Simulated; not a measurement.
## MnRh: how the free axis answers a strain

MnRh, Pm-3m, a = 2.988 Å. The structure is a COD entry; whether it is the stable form wasn't checked. The program: PBEsol, PAW, 420 eV, Γ-centred 18×18×18 mesh on 2 atoms, Gaussian smearing 0.10 eV; collinear spin, largest moment 3.4 μB. Series: biaxial strain in the a-b plane, c and atoms relaxed; x is the strain in per cent. y is the change of c in per cent of 2.988 Å.

```
x (%) y (%)
 -6.0      ?
 -4.0   5.72
 -2.0   2.36
  0.0   0.00
  2.0  -2.14
  4.0  -4.05
  6.0  -5.59
```

Task: Fit y = c1 x + c2 x² to the other rows, say what c1 measures, and predict the missing y.

Result: Least squares on the rows shown. y = −1.209 x + 0.04758 x². With no stress along c, c1 = −2C12/C11 = -1.209. With a term in x³ added, the coefficient of x becomes -1.160, 4 % less, which shows how far this figure hangs on the form. At x = -6.0 the fit asked for gives 8.97 %. The run gave 10.78 %, so the fit is 1.81 % too low, 11 % of the span of the series, against an rms of 0.13 % on the fitted rows. The row lies outside the fitted range. With a term in x³ added, a fit to the same known rows predicts 9.45 %, which recovers part of the miss; the known rows don't hold the rest. The records add, with no proof that it causes the miss: the moment goes from 3.91 to 3.59 μB between the run one row down and this one.

Only parallel moments were tried here. The moments are parallel here; the real alloy orders antiferromagnetically, with another cell and stiffness.

Wall-clock times with 2 atoms in the input, where recorded: PBEsol single point, 26 s; PBEsol cell relaxation (6 runs), 3.8 to 6.2 min each. They ran on one thread of Arm Neoverse V1. Launch command: `dft run input.yaml --threads 1 --pin off --max-ram 2560MiB --backend cpu --events-out ev --progress --plain --runs-dir out`. The times give a sense of scale, and aren't a controlled comparison. The hosts were shared with other jobs. The program was a development build.
